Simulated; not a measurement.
# NbRu (C2/m): notebook

One crystal, NbRu, is run at these levels: PBEsol, PBEsol+D3(BJ), PBEsol+D3(BJ)-ATM, PBEsol+D4; tasks: relaxation of cell and atoms.

Program: an electronic-structure code. These are calculated values, not measurements. Logs are shortened: lines on timing, memory, paths and dates and some standing lists are left out, and cuts for length are marked.

## (1) The crystal as given

The structure is monoclinic, space group C2/m (No. 12). The conventional cell has a = 4.658 Å, b = 3.274 Å, c = 4.237 Å, α = 90.00°, β = 90.20°, γ = 90.00°. Around Ru (site symmetry 2/m) lie 4 Nb at 2.68 Å and 4 Ru at 2.85 Å. Around Nb (site symmetry 2/m) lie 4 Ru at 2.68 Å and 4 Nb at 2.85 Å.

The cell comes from a database or a generator and needn't be the stable form of this composition.

## (2) Relaxation of cell and atoms, PBEsol

The input, input.yaml:

```yaml
crystal:
  lattice:
    - [2.328933252, -1.637125, 0.0]
    - [2.328933252, 1.637125, 0.0]
    - [-0.0144865691, 0.0, 4.2370870204]
  atoms:
    - { symbol: Ru, position: [0.5, 0.5, 0.5] }
    - { symbol: Nb, position: [0.0, 0.0, 0.0] }
hamiltonian:
  xc: pbesol
  pseudopotentials: { kind: paw }
kpoints:
  mp_grid: { grid: [10, 10, 6] }
scf:
  occupations: { method: fermi_dirac, width: 0.05 }
output:
  forces: true
  stress: true
  eigenvalues: true
relax:
  f_tol: 0.01
  max_steps: 40
  cell: { stress_tol: 0.05 }
```

Potentials or basis: built-in PAW.

On the command line:

```bash
dft run input.yaml --threads 2 --pin off --max-ram 5632MiB --backend cpu --events-out ev --progress --plain --runs-dir out
```

Output:

```text
Warning: RAYON_NUM_THREADS=2 ignored (pool sized by the plan → 2); use --threads N
Engine: dft, x86_64-unknown-linux-gnu
Pseudopotentials: kind: paw
Pseudopotential: Ru, paw, valence charge 16, recommended cutoff 420 eV (normal), Ru.paw
Pseudopotential: Nb, paw, valence charge 13, recommended cutoff 420 eV (normal), Nb.paw
Functional definition: PBEsol
  exchange = pbesol_x
  correlation = pbesol_c
Crystal: 2 atoms, lattice volume = 32.310 Å³
Basis set: ecut = 420 eV, 625 PW (Γ), exchange–correlation on 40×40×60 points (8 copies of the dense FFT grid, shifted against one another)
Bands: 19, of which v1, the nominal top of the filled ones, is band 15 counted from 1 (14 counted from 0)
Symmetry: 4 space group operations
Space group: C2/m (ITA 12), of the structure as read, at distance tolerance 3.2e-5 Å
k-points: 172 of 600
Non-local potential: Ru, projectors of the file, l = 0: 3, l = 1: 2, l = 2: 2, l = 3: 1
Non-local potential: Nb, projectors of the file, l = 0: 3, l = 1: 2, l = 2: 2, l = 3: 1
PAW form: soft (Blöchl's): semilocal exchange-correlation on the pseudo side does not see the compensation charge
PAW frozen core: Ru, regenerated for the run's functional, and the local potential with it (the file was generated under x = pbe(κ = 0.804, μ = 0.2195149727645171), c = pbe(β = 0.06672455060314922))
PAW frozen core: Nb, regenerated for the run's functional, and the local potential with it (the file was generated under x = pbe(κ = 0.804, μ = 0.2195149727645171), c = pbe(β = 0.06672455060314922))
PAW one-centre angular grid: Ru, 590 points (default); XC on 64 Gauss nodes
PAW one-centre angular grid: Nb, 590 points (default); XC on 64 Gauss nodes
Initial density: superposition of atomic densities (neutral atoms: chi_scale 0, normalization atom), corrected by the library's trained network
Initial wavefunctions: pseudopotential atomic-orbital guess
Functional: x = pbesol(κ = 0.804, μ = 0.12345679012345678), c = pbesol(β = 0.046)
SCF iter   1: F=—  HF=-10312.041526 eV  |F-HF|=—  |Δ(HF+E_count)|=         —  Δρ=1.23e-2  dr2=7.06e-2  ethr=1.77e-3  ⟨swp⟩=5.1  Hψ=13598  notcnv=0
preconditioner: auto → none  [metal: Δε(μ)=0.066 eV  Ē_g=4.975 eV  σ=0.050 eV  W_gap=0.30  n_scr=6 (ndim 8)  ℏωp=23.6 eV  f_vac=0.000  D(μ)=2.11/eV (n_scr^D=22)  sad-step TF]
SCF iter   2: F=—  HF=-10312.037149 eV  |F-HF|=—  |Δ(HF+E_count)|=   4.38e-3  Δρ=7.74e-3  dr2=3.75e-2  ethr=2.43e-4  ⟨swp⟩=1.2  Hψ=4685  notcnv=0
SCF iter   3: F=—  HF=-10312.033116 eV  |F-HF|=—  |Δ(HF+E_count)|=   4.03e-3  Δρ=1.41e-3  dr2=6.64e-4  ethr=1.29e-4  ⟨swp⟩=1.1  Hψ=3286  notcnv=0
SCF iter   4: F=—  HF=-10312.033055 eV  |F-HF|=—  |Δ(HF+E_count)|=   6.05e-5  Δρ=3.82e-4  dr2=3.19e-5  ethr=2.29e-6  ⟨swp⟩=2.0  Hψ=5517  notcnv=0
SCF iter   5: F=—  HF=-10312.033056 eV  |F-HF|=—  |Δ(HF+E_count)|=   6.34e-7  Δρ=9.80e-5  dr2=2.05e-6  ethr=1.10e-7  ⟨swp⟩=2.0  Hψ=5455  notcnv=0
SCF iter   6: F=-10312.033055 eV  HF=-10312.033055 eV  |F-HF|=4.35e-8  |Δ(HF+E_count)|=   5.20e-7  Δρ=2.07e-5  dr2=7.28e-8  ethr=3.45e-10  ⟨swp⟩=3.1  Hψ=14609  notcnv=0
SCF 1 converged in 6 iterations: F = -10312.033055 eV  dr2 = 7.28e-8
relax step   1: F+E_penalty+E_count = -10312.03305513 eV  Δ(F+E_penalty+E_count) = +0.000e0 eV  max|allowed force component| = 1.104e-29 eV/Å  Δτ_max = 0.0000 Å  P = -10.204 GPa  Ω = 32.310 Å³  (6 SCF iters, dr2 threshold 1.00e-7 eV, accepted)
[... 8 lines left out ...]
relax step   5: F+E_penalty+E_count = -10312.08194394 eV  Δ(F+E_penalty+E_count) = -9.158e-6 eV  max|allowed force component| = 1.136e-28 eV/Å  Δτ_max = 0.0000 Å  P = +0.021 GPa  Ω = 30.849 Å³  energy of the carried Pulay correction = +2.657e-4 eV  (6 SCF iters, dr2 threshold 1.27e-7 eV, accepted)
[... 12 lines left out ...]
relax step   6: F+E_penalty+E_count = -10312.08194854 eV  Δ(F+E_penalty+E_count) = -4.603e-6 eV  max|allowed force component| = 1.104e-29 eV/Å  Δτ_max = 0.0000 Å  P = +0.000 GPa  Ω = 30.850 Å³  energy of the carried Pulay correction = +2.653e-4 eV  (6 SCF iters, dr2 threshold 2.01e-8 eV, accepted)
[... 11 lines left out ...]
relax step   7: F+E_penalty+E_count = -10312.08164839 eV  Δ(F+E_penalty+E_count) = +3.001e-4 eV  max|allowed force component| = 1.104e-29 eV/Å  Δτ_max = 0.0000 Å  P = +0.009 GPa  Ω = 30.850 Å³  stress off target by 1.26e-2 GPa  SCF on the basis re-selected at this cell (its energy is not comparable with the rows above)  (6 SCF iters)
basis re-selected at this cell: Δ(F+E_penalty+E_count) = +3.001e-4 eV, ΔP = +0.009 GPa vs the last step (what re-selecting the basis moved, of the pressure what is left beyond the Pulay correction that the steps carried, after the strain that the cell walked since its last selection, with what the two solves' SCF thresholds leave and, on support functions, any second-order correction that the steps lacked; it is no measure of the basis error at this ecutwfc). This SCF's stress stands 1.26e-2 GPa from its target on what of the cell is left free (relax.cell.stress_tol is 5.00e-2 GPa) and its largest allowed force component is 1.10e-29 eV/Å (relax.f_tol is 1.00e-2 eV/Å): within both
SCF converged after 6 iterations
Free energy (F): -10312.081648 eV
Harris-Foulkes:  -10312.081648 eV  (|F-HF|=0.00e0)
Internal energy: -10312.063265 eV  (E = F + TS)
E sigma→0 (E₀):  -10312.072457 eV
Entropy (-TS):   -0.018383 eV (-9.191 meV/atom)
Fermi energy:    20.936283 eV
--- Per-component energies (eV) ---
  E_band       = -125.862655
  E_kinetic    = 911.692370
  E_local      = -2041.057204  (includes V_loc(G=0)·N_el)
  E_nonlocal   = 466.559079
  E_hartree    = 660.575112
  E_xc         = -364.772530
  E_vxc        = -452.248205  (∫ρ·V_xc dr)
  E_paw        = -6417.563534  (= ΣΔE_a)
  E_vpaw       = -331.958726  (= ΣTr[D̂ρ^β])
  E_aug_tail   = -0.000183  (compensation charges beyond the density's cutoff)
  E_ewald      = -3527.938379
  E_core_change = 0.442005  (= ΣΔE_core)
  E_smearing   = -0.018383  (= −TS)
  E_closure    = 0.000000  (closes the sum)
  Σ components = -10312.081648   (vs F -10312.081648, Δ=0.00e0)
--- Forces (eV/Å), atoms counted from 1 ---
  atom   1  Ru     0.00000000     0.00000000    -0.00000000
  atom   2  Nb     0.00000000     0.00000000    -0.00000000
  max |Σ_I F_I| component: 2.84e-29 eV/Å
--- Stress (GPa, compression-positive) ---
        0.008058       0.000000      -0.000179
        0.000000       0.007598      -0.000000
       -0.000179      -0.000000       0.012544
  P = ⅓ Tr σ = 0.0094 GPa (0.094 kbar)
--- Band table (eV; the first three rows and the last of 172) ---
  k-point 0: bands = ["-51.6988", "-33.9220", "-21.8118", "-21.6015", "-21.3802", "-10.0764", "-9.4512", "-9.2303", "13.7231", "15.4736", "17.1462", "18.3786", "19.2943", "20.1963", "20.7323", "21.6957", "23.6065", "23.9238", "24.1511"]
  k-point 1: bands = ["-51.6987", "-33.9238", "-21.8026", "-21.6008", "-21.3801", "-10.1014", "-9.4561", "-9.2301", "14.0640", "15.6405", "17.2554", "18.6668", "19.3841", "19.9988", "20.6940", "21.1747", "22.9306", "23.7238", "24.0560"]
  k-point 2: bands = ["-51.6985", "-33.9275", "-21.7842", "-21.5993", "-21.3800", "-10.1512", "-9.4657", "-9.2296", "14.9432", "16.0098", "17.5270", "19.4272", "19.5004", "19.5580", "20.1397", "20.6191", "21.5884", "23.3285", "23.8789"]
  k-point 171: bands = ["-51.6265", "-33.6505", "-21.8579", "-21.7987", "-21.7021", "-10.6398", "-10.0468", "-9.8941", "16.5834", "17.1208", "17.3194", "17.8482", "18.8897", "19.8316", "20.8473", "22.3693", "22.5766", "26.7203", "28.7026"]
--- Relaxed structure (6 steps of the walk, 5 accepted, 1 SCFs on fresh bases) ---
  F+E_penalty+E_count = -10312.08164839 eV   max|allowed force component| = 1.104e-29 eV/Å   (the final SCF, on the basis selected at the relaxed cell)
  cell:  # Å, volume = 30.8499 Å³
    - [2.279943569941508, -1.6140155997850658, 0.003879754437323595]
    - [2.279943569941508, 1.6140155997850658, 0.003879754437323587]
    - [-0.007123305439126964, -1.0075825457784618e-17, 4.19170953662287]
  atoms:
    - { symbol: Ru, position: [0.49999999999999994, 0.49999999999999994, 0.5] }
    - { symbol: Nb, position: [6.4164316912540785e-37, 6.4164316912540785e-37, -1.4204407526286625e-36] }
```

Run time: 49 s. Hardware: 2 threads of Intel Xeon at 2.50GHz (Skylake/Cascade Lake), shared host; peak memory 0.44 GiB.

Results:

```yaml
Free_energy: -10312.0816 eV
Relaxed_volume: 15.42 Å³/atom
Relaxed_cell: a = 2.793 Å, b = 2.793 Å, c = 4.192 Å, α = 90.00°, β = 90.00°, γ = 70.59°
Space_group_after_relaxing_to_0.05_Å: Cmmm (No. 65)
Energy_gained_by_relaxing: 24.3 meV/atom
Ionic_steps: 6
Pressure_after_relaxing: 0.0 GPa
Band_gap_on_the_k_mesh: none (metal or under the smearing width)
```

The path:
| step | energy change (eV) | largest force (eV/Å) | volume (Å³) |
| --- | --- | --- | --- |
| 1 | 0.0000 | 0.0000 | 32.31 |
| 2 | -0.0483 | 0.0000 | 31.01 |
| 3 | -0.0489 | 0.0000 | 30.84 |
| 4 | -0.0489 | 0.0000 | 30.85 |
| 5 | -0.0489 | 0.0000 | 30.85 |
| 6 | -0.0486 | 0.0000 | 30.85 |

Final structure:
```yaml
crystal:
  lattice:
    - [2.27994, -1.61402, 0.00388]
    - [2.27994, 1.61402, 0.00388]
    - [-0.00712, 0.00000, 4.19171]
  atoms:
    - { symbol: Ru, position: [0.50000, 0.50000, 0.50000] }
    - { symbol: Nb, position: [0.00000, 0.00000, 0.00000] }
```

Levels at points of the mesh, in eV from the Fermi level:
```
              k point  band 12  band 13  band 14  band 15  band 16  band 17  band 18  band 19
   (0.00, 0.00, 0.00)    -2.56    -1.64    -0.74    -0.20     0.76     2.67     2.99     3.21
  (0.00, 0.00, -0.50)    -1.92    -1.64    -0.91    -0.65    -0.35    -0.30     2.02     2.20
  (0.00, -0.50, 0.00)    -2.38    -2.24    -1.59    -0.65     0.18     2.42     3.63     4.11
 (0.00, -0.50, -0.50)    -3.21    -0.15     0.58     1.20     2.06     2.38     3.21     3.60
 (-0.50, -0.50, 0.00)    -4.13     1.19     1.39     1.66     2.66     3.82     4.60     5.88
(-0.50, -0.50, -0.50)    -3.09    -2.05    -1.10    -0.09     1.43     1.64     5.78     7.77
```

Caveat: the plane-wave basis is chosen anew once the cell has moved, so the energies of steps on either side of that aren't comparable; the PAW data sets come from PBE, with cores solved anew for the run's functional, which leaves a small shift of forces and pressure.

## (3) Relaxation of cell and atoms, PBEsol+D3(BJ)

input.yaml, as its differences from that of step 2:

```diff
@@ -11,2 +11,3 @@
   pseudopotentials: { kind: paw }
+  dispersion: d3bj
 kpoints:
```

Potentials or basis: built-in PAW.

On the command line:

```bash
dft run input.yaml --threads 2 --pin off --max-ram 5632MiB --backend cpu --events-out ev --progress --plain --runs-dir out
```

It took 46 s on 2 threads of Intel Xeon at 2.50GHz (Skylake/Cascade Lake), shared host; peak memory 0.43 GiB.

The run converged. Its results:

```
Free energy                            : -10313.4744 eV
Relaxed volume                         : 14.98 Å³/atom
Relaxed cell                           : a = 2.759 Å, b = 2.759 Å, c = 4.168 Å, α = 90.00°, β = 90.00°, γ = 70.70°
Space group after relaxing (to 0.05 Å) : Cmmm (No. 65)
Energy gained by relaxing              : 65.8 meV/atom
Ionic steps                            : 7
Pressure after relaxing                : 0.0 GPa
Band gap on the k mesh                 : none (metal or under the smearing width)
```

The path:
```csv
step,energy change (eV),largest force (eV/Å),volume (Å³)
1,0.0000,0.0000,32.31
2,-0.0649,0.0000,28.47
3,-0.1309,0.0000,30.16
4,-0.1321,0.0000,29.98
5,-0.1322,0.0000,29.97
6,-0.1322,0.0000,29.96
7,-0.1317,0.0000,29.96
```

Final structure:
```
Ru Nb
1.0
     2.25073   -1.59652    0.00377
     2.25073    1.59652    0.00377
    -0.00714    0.00000    4.16834
Ru Nb
1 1
Direct
  0.50000 0.50000 0.50000
  0.00000 0.00000 0.00000
```

Levels at points of the mesh, in eV from the Fermi level:
```tsv
k point	band 12	band 13	band 14	band 15	band 16	band 17	band 18	band 19
(0.00, 0.00, 0.00)	-2.61	-1.69	-0.84	-0.20	0.75	2.72	3.08	3.35
(0.00, 0.00, -0.50)	-1.99	-1.76	-0.92	-0.65	-0.37	-0.35	2.11	2.30
(0.00, -0.50, 0.00)	-2.41	-2.37	-1.65	-0.65	0.21	2.51	3.78	4.35
(0.00, -0.50, -0.50)	-3.33	-0.13	0.59	1.24	2.21	2.48	3.33	3.76
(-0.50, -0.50, 0.00)	-4.27	1.31	1.50	1.68	2.72	3.99	4.72	6.16
(-0.50, -0.50, -0.50)	-3.21	-2.12	-1.15	-0.11	1.54	1.67	6.06	8.09
```

Caveat: the plane-wave basis is chosen anew once the cell has moved, so the energies of steps on either side of that aren't comparable; pairwise dispersion overbinds metals, which lowers pressure and volume; the PAW data sets come from PBE, with cores solved anew for the run's functional, which leaves a small shift of forces and pressure.

## (4) Relaxation of cell and atoms, PBEsol+D3(BJ)-ATM

input.yaml, as its differences from that of step 3:

```diff
@@ -11,3 +11,3 @@
   pseudopotentials: { kind: paw }
-  dispersion: d3bj
+  dispersion: d3bjatm
 kpoints:
```

On the command line:

```bash
dft run input.yaml --threads 2 --pin off --max-ram 5632MiB --backend cpu --events-out ev --progress --plain --runs-dir out
```

Wall time 43 s (2 threads of Intel Xeon at 2.50GHz (Skylake/Cascade Lake), shared host); peak memory 0.44 GiB.

The run converged. Its results:

| Quantity | Value |
| --- | --- |
| Free energy | -10313.3108 eV |
| Relaxed volume | 15.08 Å³/atom |
| Relaxed cell | a = 2.767 Å, b = 2.767 Å, c = 4.174 Å, α = 90.00°, β = 90.00°, γ = 70.67° |
| Space group after relaxing (to 0.05 Å) | Cmmm (No. 65) |
| Energy gained by relaxing | 54.9 meV/atom |
| Ionic steps | 7 |
| Pressure after relaxing | 0.0 GPa |
| Band gap on the k mesh | none (metal or under the smearing width) |

Step by step:
```tsv
step	energy change (eV)	largest force (eV/Å)	volume (Å³)
1	0.0000	0.0000	32.31
2	-0.0313	0.0000	28.54
3	-0.1090	0.0000	30.35
4	-0.1101	0.0000	30.18
5	-0.1102	0.0000	30.15
6	-0.1102	0.0000	30.16
7	-0.1097	0.0000	30.16
```

Final structure:
```yaml
crystal:
  lattice:
    - [2.25730, -1.60025, 0.00383]
    - [2.25730, 1.60025, 0.00383]
    - [-0.00708, 0.00000, 4.17426]
  atoms:
    - { symbol: Ru, position: [0.50000, 0.50000, 0.50000] }
    - { symbol: Nb, position: [0.00000, 0.00000, 0.00000] }
```

Levels at points of the mesh, in eV from the Fermi level:
```tsv
k point	band 11	band 12	band 13	band 14	band 15	band 16	band 17	band 18	band 19
(0.00, 0.00, 0.00)	-3.92	-2.59	-1.68	-0.81	-0.20	0.75	2.71	3.06	3.32
(0.00, 0.00, -0.50)	-3.35	-1.97	-1.73	-0.92	-0.65	-0.36	-0.35	2.09	2.27
(0.00, -0.50, 0.00)	-3.26	-2.41	-2.34	-1.64	-0.65	0.20	2.49	3.74	4.29
(0.00, -0.50, -0.50)	-3.77	-3.30	-0.14	0.58	1.23	2.18	2.45	3.30	3.73
(-0.50, -0.50, 0.00)	-5.48	-4.23	1.29	1.47	1.68	2.71	3.95	4.69	6.09
(-0.50, -0.50, -0.50)	-3.72	-3.19	-2.10	-1.14	-0.10	1.52	1.66	6.00	8.02
```

Caveat: the plane-wave basis is chosen anew once the cell has moved, so the energies of steps on either side of that aren't comparable; pairwise dispersion overbinds metals, which lowers pressure and volume; the PAW data sets come from PBE, with cores solved anew for the run's functional, which leaves a small shift of forces and pressure.

## (5) Relaxation of cell and atoms, PBEsol+D4

input.yaml, as its differences from that of step 4:

```diff
@@ -11,3 +11,3 @@
   pseudopotentials: { kind: paw }
-  dispersion: d3bjatm
+  dispersion: d4
 kpoints:
@@ -20,2 +20,6 @@
   eigenvalues: true
+  write_density: true
+  write_potential: true
+  elf: true
+  volumetric_format: npy
 relax:
```

On the command line:

```bash
dft run input.yaml --threads 2 --pin off --max-ram 5632MiB --backend cpu --events-out ev --progress --plain --runs-dir out
```

Wall time 46 s (2 threads of Intel Xeon at 2.50GHz (Skylake/Cascade Lake), shared host); peak memory 0.44 GiB.

It converged, with:

```
Free energy                            : -10312.5795 eV
Relaxed volume                         : 15.27 Å³/atom
Relaxed cell                           : a = 2.782 Å, b = 2.782 Å, c = 4.184 Å, α = 90.00°, β = 90.00°, γ = 70.62°
Space group after relaxing (to 0.05 Å) : Cmmm (No. 65)
Energy gained by relaxing              : 35.9 meV/atom
Ionic steps                            : 6
Pressure after relaxing                : 0.0 GPa
Band gap on the k mesh                 : none (metal or under the smearing width)
```

The path:
| step | energy change (eV) | largest force (eV/Å) | volume (Å³) |
| --- | --- | --- | --- |
| 1 | 0.0000 | 0.0000 | 32.31 |
| 2 | -0.0713 | 0.0000 | 30.73 |
| 3 | -0.0721 | 0.0000 | 30.53 |
| 4 | -0.0722 | 0.0000 | 30.55 |
| 5 | -0.0722 | 0.0000 | 30.55 |
| 6 | -0.0718 | 0.0000 | 30.55 |

Final structure:
```cif
data_structure
_symmetry_space_group_name_H-M 'P 1'
_symmetry_Int_Tables_number 1
_cell_length_a 2.7820
_cell_length_b 2.7820
_cell_length_c 4.1840
_cell_angle_alpha 90.000
_cell_angle_beta 90.000
_cell_angle_gamma 70.621
_cell_volume 30.55
loop_
_atom_site_label
_atom_site_type_symbol
_atom_site_fract_x
_atom_site_fract_y
_atom_site_fract_z
_atom_site_occupancy
Ru1 Ru 0.50000 0.50000 0.50000 1
Nb1 Nb 0.00000 0.00000 0.00000 1
```

Levels at points of the mesh, in eV from the Fermi level:
```
              k point  band 11  band 12  band 13  band 14  band 15  band 16  band 17  band 18  band 19
   (0.00, 0.00, 0.00)    -3.85    -2.57    -1.66    -0.77    -0.20     0.76     2.69     3.02     3.26
  (0.00, 0.00, -0.50)    -3.28    -1.94    -1.68    -0.92    -0.65    -0.35    -0.32     2.05     2.23
  (0.00, -0.50, 0.00)    -3.20    -2.39    -2.28    -1.61    -0.65     0.19     2.45     3.68     4.19
 (0.00, -0.50, -0.50)    -3.69    -3.25    -0.14     0.58     1.21     2.11     2.41     3.25     3.66
 (-0.50, -0.50, 0.00)    -5.40    -4.17     1.23     1.43     1.67     2.68     3.88     4.64     5.97
(-0.50, -0.50, -0.50)    -3.66    -3.13    -2.07    -1.12    -0.09     1.47     1.65     5.88     7.87
```

Caveat: the plane-wave basis is chosen anew once the cell has moved, so the energies of steps on either side of that aren't comparable; pairwise dispersion overbinds metals, which lowers pressure and volume; the PAW data sets come from PBE, with cores solved anew for the run's functional, which leaves a small shift of forces and pressure.

## (6) Overview

```tsv
level	gap on the mesh (eV)	pressure (GPa)	relaxed volume (Å³/atom)
PBEsol	none	0.0	15.42
PBEsol+D3(BJ)	none	0.0	14.98
PBEsol+D3(BJ)-ATM	none	0.0	15.08
PBEsol+D4	none	0.0	15.27
```

Alike in all rows: task relaxation of cell and atoms; potentials or basis built-in PAW; no spin polarisation; cell relaxed; k mesh 10 × 10 × 6; cutoff (eV) 420; smearing fermi-dirac 0.05 eV.

Caveats: the plane-wave basis is chosen anew once the cell has moved, so the energies of steps on either side of that aren't comparable; the PAW data sets come from PBE, with cores solved anew for the run's functional, which leaves a small shift of forces and pressure; pairwise dispersion overbinds metals, which lowers pressure and volume (some runs).

Absolute energies hang on the potentials; compare differences alone.
